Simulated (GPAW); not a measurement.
# AlAs (F-43m) in GPAW: single point with PBE0-1/3

Aim: the single point of AlAs with PBE0-1/3.

Program: GPAW 26.7.0. These are calculated values, not measurements. Logs are shortened: lines on timing, memory, paths and dates and some standing lists are left out, and cuts for length are marked. The log counts tension as positive stress, the text compression.

### Step 1. The structure

The structure is cubic, space group F-43m (No. 216). Conventional cell: a = 5.661 Å, b = 5.661 Å, c = 5.661 Å, α = 90.00°, β = 90.00°, γ = 90.00°. Around As (site symmetry -43m) lie 4 Al at 2.45 Å. Al (site symmetry -43m) is surrounded by 4 As at 2.45 Å.

### Step 2. Single point, PBE0-1/3

run.py reads:

```python
import spglib
from ase import Atoms
from ase.dft.bandgap import bandgap
from ase.io import read, write
from gpaw import GPAW, PW

atoms = read('AlAs.cif')
cell, positions, numbers = spglib.find_primitive(
    (atoms.cell[:], atoms.get_scaled_positions(), atoms.numbers), symprec=1e-4)
atoms = Atoms(numbers, cell=cell, scaled_positions=positions, pbc=True)

calc = GPAW(mode=PW(450),
            xc={'name': 'HYB_GGA_XC_PBE0_13', 'fraction': 0.3333333333333333, 'omega': 0.0, 'backend': 'pw'},
            kpts={'size': (4, 4, 4), 'gamma': True},
            occupations={'name': 'fermi-dirac', 'width': 0.05},
            nbands=9,
            convergence={'density': 1e-05, 'energy': 1e-05},
            maxiter=60,
            txt='gpaw.txt')
atoms.calc = calc
energy = atoms.get_potential_energy()
calc.write('gs.gpw')
write('result.traj', atoms)
print(f'Energy: {energy:.6f} eV')
print('Fermi level:', round(calc.get_fermi_level(), 4), 'eV')
print(f'Gap: {bandgap(calc)[0]:.4f} eV, direct: {bandgap(calc, direct=True)[0]:.4f} eV')
```

AlAs.cif reads:

```cif
data_AlAs
_cell_length_a 5.66080000
_cell_length_b 5.66080000
_cell_length_c 5.66080000
_cell_angle_alpha 90.00000000
_cell_angle_beta 90.00000000
_cell_angle_gamma 90.00000000
_space_group_name_H-M_alt 'F-43m'
_space_group_name_Hall 'F -4 2 3'
_space_group_IT_number 216
loop_
_space_group_symop_operation_xyz
'x,y,z'
'y,-x,-z'
'-x,-y,z'
'-y,x,-z'
'x,-y,-z'
'y,x,z'
'-x,y,-z'
'-y,-x,z'
'z,x,y'
'-z,y,-x'
'z,-x,-y'
'-z,-y,x'
'-z,x,-y'
'z,y,x'
'-z,-x,y'
'z,-y,-x'
'y,z,x'
'-x,-z,y'
'-y,z,-x'
'x,-z,-y'
'-y,-z,x'
'x,z,y'
'y,-z,-x'
'-x,z,-y'
'x,y+1/2,z+1/2'
'y,-x+1/2,-z+1/2'
'-x,-y+1/2,z+1/2'
'-y,x+1/2,-z+1/2'
'x,-y+1/2,-z+1/2'
'y,x+1/2,z+1/2'
'-x,y+1/2,-z+1/2'
'-y,-x+1/2,z+1/2'
'z,x+1/2,y+1/2'
'-z,y+1/2,-x+1/2'
'z,-x+1/2,-y+1/2'
'-z,-y+1/2,x+1/2'
'-z,x+1/2,-y+1/2'
'z,y+1/2,x+1/2'
'-z,-x+1/2,y+1/2'
'z,-y+1/2,-x+1/2'
'y,z+1/2,x+1/2'
'-x,-z+1/2,y+1/2'
'-y,z+1/2,-x+1/2'
'x,-z+1/2,-y+1/2'
'-y,-z+1/2,x+1/2'
'x,z+1/2,y+1/2'
'y,-z+1/2,-x+1/2'
'-x,z+1/2,-y+1/2'
'x+1/2,y,z+1/2'
'y+1/2,-x,-z+1/2'
'-x+1/2,-y,z+1/2'
'-y+1/2,x,-z+1/2'
'x+1/2,-y,-z+1/2'
'y+1/2,x,z+1/2'
'-x+1/2,y,-z+1/2'
'-y+1/2,-x,z+1/2'
'z+1/2,x,y+1/2'
'-z+1/2,y,-x+1/2'
'z+1/2,-x,-y+1/2'
'-z+1/2,-y,x+1/2'
'-z+1/2,x,-y+1/2'
'z+1/2,y,x+1/2'
'-z+1/2,-x,y+1/2'
'z+1/2,-y,-x+1/2'
'y+1/2,z,x+1/2'
'-x+1/2,-z,y+1/2'
'-y+1/2,z,-x+1/2'
'x+1/2,-z,-y+1/2'
'-y+1/2,-z,x+1/2'
'x+1/2,z,y+1/2'
'y+1/2,-z,-x+1/2'
'-x+1/2,z,-y+1/2'
'x+1/2,y+1/2,z'
'y+1/2,-x+1/2,-z'
'-x+1/2,-y+1/2,z'
'-y+1/2,x+1/2,-z'
'x+1/2,-y+1/2,-z'
'y+1/2,x+1/2,z'
'-x+1/2,y+1/2,-z'
'-y+1/2,-x+1/2,z'
'z+1/2,x+1/2,y'
'-z+1/2,y+1/2,-x'
'z+1/2,-x+1/2,-y'
'-z+1/2,-y+1/2,x'
'-z+1/2,x+1/2,-y'
'z+1/2,y+1/2,x'
'-z+1/2,-x+1/2,y'
'z+1/2,-y+1/2,-x'
'y+1/2,z+1/2,x'
'-x+1/2,-z+1/2,y'
'-y+1/2,z+1/2,-x'
'x+1/2,-z+1/2,-y'
'-y+1/2,-z+1/2,x'
'x+1/2,z+1/2,y'
'y+1/2,-z+1/2,-x'
'-x+1/2,z+1/2,-y'
loop_
_atom_site_label
_atom_site_type_symbol
_atom_site_symmetry_multiplicity
_atom_site_Wyckoff_symbol
_atom_site_fract_x
_atom_site_fract_y
_atom_site_fract_z
_atom_site_occupancy
As1 As 4 c 0.2500000000 0.2500000000 0.2500000000 1
Al1 Al 4 a 0.0000000000 0.0000000000 0.0000000000 1
```

Potentials or basis: GPAW PAW data sets (gpaw-data 1.2.1), pw.

Launch:

```console
OMP_NUM_THREADS=1 python run.py
```

gpaw.txt:

```text
__  _  _
 | _ |_)|_||  |
 |__||  | ||/\| - 26.7.0

Input parameters:
  mode=PW(ecut=450.00000000000006),
  convergence={'density': 1e-05, 'energy': 1e-05},
  kpts=MonkhorstPack(size=(4, 4, 4), gamma=True),
  maxiter=60,
  nbands=9,
  occupations=Occupations(name='fermi-dirac', width=0.05),
  xc=XC(name='HYB_GGA_XC_PBE0_13', fraction=0.3333333333333333, omega=0.0, backend='pw')

Diagonalizing LCAO Hamiltonian
Converting LCAO to pw mode

           As

       Al

Atoms  # Å, Bohr magnetons
|   | symbol |        x |        y |        z |    initial magnetic moments |
|---|--------|----------|----------|----------|-----------------------------|
| 0 |     As | 1.415200 | 1.415200 | 1.415200 | ( 0.0000,  0.0000,  0.0000) |
| 1 |     Al | 0.000000 | 0.000000 | 0.000000 | ( 0.0000,  0.0000,  0.0000) |

Unit cell  # Å
| periodic |        x |        y |        z |  lengths |    angles |
|----------|----------|----------|----------|----------|-----------|
|      yes | 0.000000 | 2.830400 | 2.830400 | 4.002790 | 60.000000 |
|      yes | 2.830400 | 0.000000 | 2.830400 | 4.002790 | 60.000000 |
|      yes | 2.830400 | 2.830400 | 0.000000 | 4.002790 | 60.000000 |

Number of symmetries: 24
Symmetry operations  # r_c * U_cc + t_c -> r_c
|    | kind |            matrix            |
|----|------|------------------------------|
|  0 |  E   |  1, 0, 0,  0, 1, 0,  0, 0, 1 |
|  1 |  σ   |  1, 0, 0,  0, 0, 1,  0, 1, 0 |
|  2 |  σ   |  1, 0,-1,  0, 1,-1,  0, 0,-1 |
|  3 |  C3  |  1, 0,-1,  0, 0,-1,  0, 1,-1 |
|  4 |  C3  |  1,-1, 0,  0,-1, 1,  0,-1, 0 |
|  5 |  σ   |  1,-1, 0,  0,-1, 0,  0,-1, 1 |
|  6 |  σ   |  0, 1, 0,  1, 0, 0,  0, 0, 1 |
|  7 |  C3  |  0, 1, 0,  0, 0, 1,  1, 0, 0 |
|  8 |  C2  |  0, 1,-1,  1, 0,-1,  0, 0,-1 |
|  9 |  S4  |  0, 1,-1,  0, 0,-1,  1, 0,-1 |
| 10 |  C3  |  0, 0, 1,  1, 0, 0,  0, 1, 0 |
| 11 |  σ   |  0, 0, 1,  0, 1, 0,  1, 0, 0 |
| 12 |  S4  |  0, 0,-1,  1, 0,-1,  0, 1,-1 |
| 13 |  C3  |  0, 0,-1,  0, 1,-1,  1, 0,-1 |
| 14 |  S4  |  0,-1, 1,  1,-1, 0,  0,-1, 0 |
| 15 |  C2  |  0,-1, 1,  0,-1, 0,  1,-1, 0 |
| 16 |  C3  |  0,-1, 0,  1,-1, 0,  0,-1, 1 |
| 17 |  S4  |  0,-1, 0,  0,-1, 1,  1,-1, 0 |
| 18 |  S4  | -1, 1, 0, -1, 0, 1, -1, 0, 0 |
| 19 |  C3  | -1, 1, 0, -1, 0, 0, -1, 0, 1 |
| 20 |  C3  | -1, 0, 1, -1, 1, 0, -1, 0, 0 |
| 21 |  S4  | -1, 0, 1, -1, 0, 0, -1, 1, 0 |
| 22 |  σ   | -1, 0, 0, -1, 1, 0, -1, 0, 1 |
| 23 |  C2  | -1, 0, 0, -1, 0, 1, -1, 1, 0 |

BZ-sampling:
  Number of BZ points: 64
  Number of IBZ points: 8

  Monkhorst-Pack size: [4, 4, 4]
  Monkhorst-Pack shift: [0.125, 0.125, 0.125]

K-points  # in reciprocal-cell coordinates
|   |                                coordinates |     weight |
|---|--------------------------------------------|------------|
| 0 | (  0.00000000,   0.00000000,   0.00000000) | 0.01562500 |
| 1 | (  0.25000000,   0.25000000,   0.00000000) | 0.09375000 |
| 2 | (  0.25000000,   0.25000000,   0.25000000) | 0.12500000 |
| 3 | (  0.50000000,   0.25000000,  -0.25000000) | 0.09375000 |
| 4 | (  0.50000000,   0.25000000,   0.25000000) | 0.18750000 |
| 5 | (  0.50000000,   0.50000000,   0.00000000) | 0.04687500 |
| 6 | (  0.50000000,   0.50000000,   0.25000000) | 0.37500000 |
| 7 | (  0.50000000,   0.50000000,   0.50000000) | 0.06250000 |

Plane wave coefficients: 992
Cutoff: 450.00000000000006 eV

Spin-components: 1 (collinear spins)
Bands:           9
Projectors:      10
Spin-degeneracy: 2
Datatype:        complex128

Parallelization:
  kpt:    1
  domain: 1
  band:   1

Density:
  Valence electrons: 8.0
  Components: 1
  Grid points: [20 20 20]
  Charge: 0.0  # |e|

Potential:
  Grid points: [20 20 20]

species:
  As:
    name:    Arsenic
    Z:       33.0
    valence: 5
    core:    28
    charge:  0.0  # [|e|]
    compensation charges:
      type: gauss
      rc: 0.33  # [Å]
      lmax: 2
    cutoffs:
      filter: 1.87  # [Å]
      core: 2.96  # [Å]
    projectors
    | kind |    occ | energy [eV] | rcut [Å] |
    |------|--------|-------------|----------|
    |   4s |  2.000 |     -14.487 |    1.058 |
    |   4p |  3.000 |      -5.196 |    1.058 |
    |    s |        |      12.725 |    1.058 |
    |    p |        |      22.016 |    1.058 |
    |    d |        |       0.000 |    1.058 |

    Using partial waves for As as LCAO basis

  Al:
    name:    Aluminium
    Z:       13.0
    valence: 3
    core:    10
    charge:  0.0  # [|e|]
    compensation charges:
      type: gauss
      rc: 0.34  # [Å]
      lmax: 2
    cutoffs:
      filter: 1.91  # [Å]
      core: 2.36  # [Å]
    projectors
    | kind |    occ | energy [eV] | rcut [Å] |
    |------|--------|-------------|----------|
    |   3s |  2.000 |      -7.753 |    1.085 |
    |   3p |  1.000 |      -2.712 |    1.085 |
    |    s |        |      19.459 |    1.085 |
    |    p |        |      24.499 |    1.085 |
    |    d |        |       0.000 |    1.085 |

    Using partial waves for Al as LCAO basis

Reference energy: -68106.396865  # eV

eigensolver:
  PPCG
  Converge bands: occupied
  niter=2

density mixing:
  MSR1-Mixer
  Pratt-step length: 0.05
  Maximum mixing coefficient: 0.75
  Old densities: 10
  SVD Regularization: 0.005
  Good broyden scale: 1.0
  Trust region scale: 1.0
  Backstep threshold: 4.0
  History deletion threshold: 6.0
  Fourier metric: weight=20.0, sigma=0.015

occupation numbers:
  Fermi-Dirac:
    width: 0.0500  # eV

poisson solver:
  ecut: 3600.0000000000005  # eV

xc functional:
  name: HYB_GGA_XC_PBE0_13 with 2 nearest neighbor stencil

convergence criteria:
- Maximum integral of absolute [dens]ity change: 1e-05 electrons / valence electron
- Maximum [total energy] change in last 3 cyles: 1e-05 eV / valence electron
- Maximum integral of absolute [eigenst]ate change: 4e-08 eV^2 / valence electron
maximum number of iterations: 60

IBZ(<points: 8, symmetries: 24>)
Occupied bands: 4
SCF iterations
|iter     | |      energy | eigst |  dens |
|---------|-|-------------|-------|-------|
|iter:   1| | -923.217961 | -0.06 |       |
|iter:   2| |  -11.912728 | -0.47 | -0.61 |
|iter:   3| |  -11.916820 | -1.63 | -0.74 |
|iter:   4| |  -11.803195 | -2.37 | -0.88 |
|iter:   5| |  -11.783029 | -2.52 | -1.19 |
|iter:   6| |  -11.788813 | -3.43 | -1.97 |
|iter:   7| |  -11.787507 | -3.91 | -2.02 |
|iter:   8| |  -11.787637 | -5.32 | -2.22 |
|iter:   9| |  -11.787489 | -5.27 | -2.36 |
|iter:  10| |  -11.787368 | -5.80 | -2.46 |
|iter:  11| |  -11.787271 | -5.58 | -2.59 |
|iter:  12| |  -11.787206 | -5.23 | -2.77 |
|iter:  13| |  -11.787218c| -6.04 | -3.57 |
|iter:  14| |  -11.787219c| -7.83c| -3.74 |
|iter:  15| |  -11.787218c| -7.29 | -3.88 |
|iter:  16| |  -11.787218c| -9.13c| -4.30 |
|iter:  17| |  -11.787218c| -8.60c| -4.36 |
|iter:  18| |  -11.787218c| -9.53c| -5.55c|

Converged in 18 steps
Energy contributions relative to reference atoms: (reference = -68106.396865)

Energy contributions:
  Kinetic:           9.336435
  Coulomb:          -7.162166
  Zero:             -0.173186
  External:          0.000000
  Xc:              898.797903
  Entropy:          -0.000000
  Spinorbit:         0.000000
  Hybrid_Xc_Cc:      -886.746244
  Hybrid_Xc_Vc:        -6.533922
  Hybrid_Xc_Vv:       -19.306038
  ----------------------------
  Free energy:     -11.787218
  Extrapolated:    -11.787218

dipole moment: (-12.930267, -12.930267, -12.930267)  # |e|*Ang

Fermi level: 4.264
Eigenvalues  # (at kpt = [0.000, 0.000, 0.000])
| band index |      eig [eV] | occ [0-2] |
|------------|---------------|-----------|
|          0 |       -10.310 |     2.000 |
|          1 |         3.210 |     2.000 |
|          2 |         3.210 |     2.000 |
|          3 |         3.210 |     2.000 |
|          4 |         7.400 |     0.000 |
|          5 |         9.630 |     0.000 |
|          6 |         9.630 |     0.000 |
|          7 |         9.630 |     0.000 |
|          8 |        14.451 |     0.000 |

Gap: 3.240 eV
Transition (v -> c):
  (s=0, k=0, n=3, [0.00, 0.00, 0.00]) -> (s=0, k=5, n=4, [0.50, 0.50, 0.00])
Direct/indirect transitions are different
Direct gap: 4.191 eV
Transition at: (s=0, k=0, n=3, [0.00, 0.00, 0.00])
# Writing to gs.gpw (mode='')
```

Wall time 11 min (1 thread of Arm Neoverse V1, shared host); peak memory 0.2 GiB.

Results:

```
Free energy            : -11.7872 eV
Band gap on the k mesh : 3.24 eV, indirect (least direct gap 4.19 eV)
```

Caveat: the k mesh is coarse (spacing up to 0.48 Å⁻¹), so the values aren't converged, least of all with exact exchange; exact exchange converges slowly with the k mesh, and this mesh is small.
